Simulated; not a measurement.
CoSi:

```
Co Si
1.0
     4.43800    0.00000    0.00000
     0.00000    4.43800    0.00000
     0.00000    0.00000    4.43800
Co Si
4 4
Cartesian
  3.8167 2.8403 1.5977
  2.8403 1.5977 3.8167
  1.5977 3.8167 2.8403
  0.6213 0.6213 0.6213
  0.6968 1.5222 2.9158
  1.5222 2.9158 0.6968
  2.9158 0.6968 1.5222
  3.7412 3.7412 3.7412
```

Base run:

```yaml
Program: an electronic-structure code
Functional: PBEsol
Potentials_or_basis: built-in PAW
Cutoff: "420 eV (not typed: the program's choice for these potentials)"
k_mesh: 5 × 5 × 5
Occupations: fermi-dirac, width 0.05 eV
Spin: collinear spin, ferromagnetic start
Starting_moments: "[2.0, 2.0, 2.0, 2.0, 0.0, 0.0, 0.0, 0.0] μB"
Fixed_moment: 8 μB
```

Its results: pressure 17.6 GPa; site moments Co +1.69; Si +0.14 μB; largest force 0.506 eV/Å.

Question: After a change of settings the same cell gave: pressure 38.2 GPa; site moments Co +2.27; Si +0.30 μB; largest force 0.738 eV/Å. Which change was it?
A. fixed moment from 8 μB to 4 μB; moments at the start from [2.0, 2.0, 2.0, 2.0, 0.0, 0.0, 0.0, 0.0] to [1.0, 1.0, 1.0, 1.0, 0.0, 0.0, 0.0, 0.0]
B. fixed moment from 8 μB to 2 μB; moments at the start from [2.0, 2.0, 2.0, 2.0, 0.0, 0.0, 0.0, 0.0] to [0.5, 0.5, 0.5, 0.5, 0.0, 0.0, 0.0, 0.0]
C. fixed moment from 8 μB to 12 μB; moments at the start from [2.0, 2.0, 2.0, 2.0, 0.0, 0.0, 0.0, 0.0] to [3.0, 3.0, 3.0, 3.0, 0.0, 0.0, 0.0, 0.0]
D. fixed moment from 8 μB to 16 μB; moments at the start from [2.0, 2.0, 2.0, 2.0, 0.0, 0.0, 0.0, 0.0] to [4.0, 4.0, 4.0, 4.0, 0.0, 0.0, 0.0, 0.0]

Answer: C.

Caveats: the total moment is fixed, so each spin has its own Fermi level; the PAW data sets come from PBE, with cores solved anew for the run's functional, which leaves a small shift of forces and pressure; the thresholds are loose for stress; the pressure on the cell as given is tens of GPa (some runs).

Time and hardware: 7 timed runs behind this (PBEsol single point; inputs of 8 atoms) took 3 to 4.1 s of wall time each (median 3.3 s), on 4 threads of Arm Neoverse V2. Launch command: `dft run input.yaml --threads 4 --pin off --max-ram 11264MiB --backend cpu --events-out ev --progress --plain --runs-dir out`. The hosts were shared with other jobs. The program was a development build.
